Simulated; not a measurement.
What does this script print? It uses the Python package of the program (0.2.0).

`rb2te.py`
```python
"""Relaxed cell of Rb2Te under several functionals."""

import dft as az
import numpy as np

def edges_and_angles(cell):
    cell = np.asarray(cell)
    a, b, c = np.linalg.norm(cell, axis=1)
    cosines = cell[1] @ cell[2] / (b * c), cell[0] @ cell[2] / (a * c), cell[0] @ cell[1] / (a * b)
    return (a, b, c, *np.degrees(np.arccos(cosines)))

lattice = az.Lattice.of(
    (0.0, 4.281104, 4.281104),
    (4.281104, 0.0, 4.281104),
    (4.281104, 4.281104, 0.0),
)
sites = [
    ("Rb", (0.25, 0.25, 0.25)),
    ("Rb", (0.75, 0.75, 0.75)),
    ("Te", (0.0, 0.0, 0.0)),
]
system = az.Crystal(lattice=lattice)
for symbol, position in sites:
    system = system.atom(symbol, position)

model = system.calculation().kpoints(4).occupations("Fixed").relax(cell=True, max_steps=40)

levels = [("pbesol", "none"), ("pbesol", "d3bj"), ("blyp", "d3bj")]
print("level            a       b       c    alpha   beta  gamma  V/atom  steps")
for name, dispersion in levels:
    seen = []
    run = model.functional(name, dispersion=dispersion).session().plan()
    outcome = run.execute(on_event=lambda e: seen.append(e) if e["event"] == "relax_step" else None)
    cell = outcome.lattice.cell_ang
    label = name if dispersion == "none" else f"{name}+{dispersion}"
    print("{:13s} {:7.4f} {:7.4f} {:7.4f} {:6.2f} {:6.2f} {:6.2f}".format(label, *edges_and_angles(cell)), f"{abs(np.linalg.det(cell)) / len(outcome.lattice.sites):7.3f} {len(seen):5d}")
```

Output of `python rb2te.py`:
```text
level            a       b       c    alpha   beta  gamma  V/atom  steps
DeckWarning: basis.ecutwfc = 420 eV, auto-derived from the records' recommended cutoffs: set by Rb (normal level)
pbesol         5.9580  5.9580  5.9580  60.00  60.00  60.00  49.849     4
pbesol+d3bj    5.8403  5.8403  5.8403  60.00  60.00  60.00  46.953     5
blyp+d3bj      5.9463  5.9463  5.9463  60.00  60.00  60.00  49.557     4
```
(Warnings from the package without file and line.)

From smallest to largest: PBEsol+D3BJ (46.95 Å³ an atom, -10.2 % against the start), BLYP+D3BJ (49.56 Å³ an atom, -5.3 % against the start) and PBEsol (49.85 Å³ an atom, -4.7 % against the start). The spread is 6.2 % in volume.

Forces vanish by symmetry, so the ions can't move, and the end may be a saddle. Edges and angles are those of the cell as typed, here a primitive one, not of the conventional cell. This cell is a computed structure, which may not be the phase found in nature. Timing: 14 s on 1 thread of Intel(R) Xeon(R) Processor @ 2.30GHz, on a shared host, peak memory 0.6 GiB.
